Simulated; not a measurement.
**Sensitivity of the gradients in K2H6PbO6 to the input**

This input was run with an electronic-structure code:

```yaml
crystal:
  lattice:
    - [3.3595838481, 1.9396566391, 4.4164468933]
    - [-3.3595838481, 1.9396566391, 4.4164468933]
    - [0.0, -3.8793132781, 4.4164468933]
  atoms:
    - { symbol: K, position: [0.714416, 0.714416, 0.714416] }
    - { symbol: K, position: [0.285584, 0.285584, 0.285584] }
    - { symbol: H, position: [0.202343, 0.646635, 0.743292] }
    - { symbol: H, position: [0.743292, 0.202343, 0.646635] }
    - { symbol: H, position: [0.646635, 0.743292, 0.202343] }
    - { symbol: H, position: [0.797657, 0.353365, 0.256708] }
    - { symbol: H, position: [0.256708, 0.797657, 0.353365] }
    - { symbol: H, position: [0.353365, 0.256708, 0.797657] }
    - { symbol: Pb, position: [0.0, 0.0, 0.0] }
    - { symbol: O, position: [0.211246, 0.823796, 0.683325] }
    - { symbol: O, position: [0.683325, 0.211246, 0.823796] }
    - { symbol: O, position: [0.823796, 0.683325, 0.211246] }
    - { symbol: O, position: [0.788754, 0.176204, 0.316675] }
    - { symbol: O, position: [0.316675, 0.788754, 0.176204] }
    - { symbol: O, position: [0.176204, 0.316675, 0.788754] }
kpoints:
  mp_grid: { grid: [4, 4, 4] }
scf:
  occupations: { method: fermi_dirac, width: 0.02 }
  algorithm: direct_min
hamiltonian:
  xc: pbe
  pseudopotentials: { kind: paw }
output:
  forces: true
  stress: true
  populations: true
  efg:
    quadrupole_moments_barn: { K: 0.0603, H: 0.00285783, O: -0.02558 }
    contact_densities: true
total_charge: -1
```

```sh
dft run input.yaml --threads 1 --pin off --max-ram 2560MiB --backend cpu --events-out ev --progress --plain --runs-dir out
```

It converged. Of its output the block on the nuclei alone is shown, without the SCF iterations, energies, forces and stress (one atom of each set):

```
--- PAW observables at the nuclei: V_zz in 10²¹ V/m², potentials from the cell's mean, atoms counted from 1 ---
  atom   1  K  V_zz =    -0.568818   η = 0.0000   by run symmetry: allowed   C_q = -0.8294 MHz
            electrostatic potential = -2064.424851 V   contact ρ = 34767.371858 e/Å³
  atom   3  H  V_zz =    +3.395187   η = 0.0262   by run symmetry: allowed   C_q = +0.2346 MHz
            electrostatic potential = -38.040976 V   contact ρ = 2.938649 e/Å³
  atom   9  Pb V_zz =    -3.716335   η = 0.0000   by run symmetry: allowed
            electrostatic potential = -17474.243690 V   contact ρ = 16532147.748428 e/Å³
  atom  10  O  V_zz =   +10.562522   η = 0.6143   by run symmetry: allowed   C_q = -6.5331 MHz
            electrostatic potential = -620.368420 V   contact ρ = 2157.591886 e/Å³
```

Q: Can these gradients be trusted, and how do they compare with a run on standard settings?

A: Only as results of these settings. Against the standard input the change is `total_charge`: not typed → -1; `scf.algorithm`: not typed → direct_min. A site carries the number of its first atom; V_zz in 10²¹ V/m².

```
site  atom  V_zz standard  η standard  V_zz here  η here
   K     1          -0.44        0.00      -0.57    0.00
   H     3           3.43        0.06       3.40    0.03
  Pb     9          -4.04        0.00      -3.72    0.00
   O    10         -11.06        0.80      10.56    0.61
```

The largest change of V_zz along a kept axis is on Pb, from -4.04 to -3.72. The whole tensor moves most on O, by 3.96 along its most changed direction. In per cent, |V_zz| changes by -1 on H, -8 on Pb (all sites that start above 2, bar those whose gradient vanishes or changes sign or whose main axis turns by over 40°). On O the largest principal value lies along another axis in the second run, so the two V_zz can't be compared directly. The changed cell holds a charge of -1 on a uniform background, so it isn't the neutral crystal. It has an odd number of electrons and no spin polarisation, so the extra carrier is shared by both spins and spread out, where a real one carries spin and can localise. At these positions the changed run has forces up to 1.5 eV/Å, so its atoms aren't at their own equilibrium. The gap no longer holds the Fermi energy in the changed run, so its gradients also hang on the k-mesh and the smearing. SCF iterations: 7 and 7.

On the reference run: Spin–orbit coupling is left out, which by the program's warning shifts gradients at and beside heavy atoms such as Pb by some per cent, and by up to a factor of two.

Timing: of two timed runs behind this (inputs of 15 atoms), the shorter took 6.8 s of wall time and the longer 20 s, on one thread of Intel Xeon 6975P-C (Granite Rapids). The hosts were shared, so the times are rough. The program was a development build.
